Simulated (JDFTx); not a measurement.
TiBr2 under changes of volume

One of the cells (24.681 Å³/atom); the others are scaled copies at fixed shape and fractional positions:

```xyz
3
Lattice="3.6290 0.0000 0.0000 -1.8145 3.1428 0.0000 0.0000 0.0000 6.4920" Properties=species:S:1:pos:R:3 pbc="T T T"
Br    1.8145    1.0476    4.8690
Br    0.0000    2.0952    1.6230
Ti    0.0000    0.0000    0.0000
```

```yaml
Program: JDFTx 1.7.0 (patched build)
Functional: PBE
Potentials_or_basis: PseudoDojo-SR-PBE-0.5-standard
Cutoff: 1143 eV
Density_cutoff: 9143 eV
k_mesh: 8 × 8 × 4
Occupations: fermi-dirac, width 0.05 eV
Spin: no spin polarisation
```

```csv
volume (Å³/atom),energy over the lowest point (meV/atom),pressure (GPa),largest force (eV/Å)
23.200,7.83,2.6,0.354
23.694,1.95,1.3,0.185
24.187,0.00,0.1,0.029
24.681,1.56,-1.0,0.114
25.175,6.26,-1.9,0.246
25.668,13.73,-2.8,0.368
26.162,?,?,?
```

Question: What does the run at 26.162 Å³/atom give?

Answer: Energy over the lowest point 23.69 meV/atom; pressure -3.6 GPa; largest force 0.481 eV/Å.

Worked out: A Birch-Murnaghan fit of order 3 (a polynomial in V^(-2/3)) to the other rows has its minimum at 24.21 Å³/atom with B0 = V·E''(V) = 56 GPa and B' = 4.6 at fixed shape and positions, which overstates the stiffness. It gives 23.71 meV/atom at 26.162 Å³/atom, against the run's 23.69, and -dE/dV = -3.6 GPa, against -3.6.

Energies are extrapolated to zero smearing.

Caveats: the cell's inner coordinates are idealised or old, which leaves forces on the atoms; this functional lacks dispersion, which binds the layers, so the pressure and a relaxed spacing across them are unreliable.

Cost: 7 timed runs behind this (PBE equation of state; inputs of 3 atoms) took 3.5 to 6.2 min of wall time each (median 5.2 min), on one thread of Arm Neoverse V1. Launch command: `jdftx -c 1 -i TiBr2.in -o TiBr2.out`. The hosts were shared, so the times are rough.
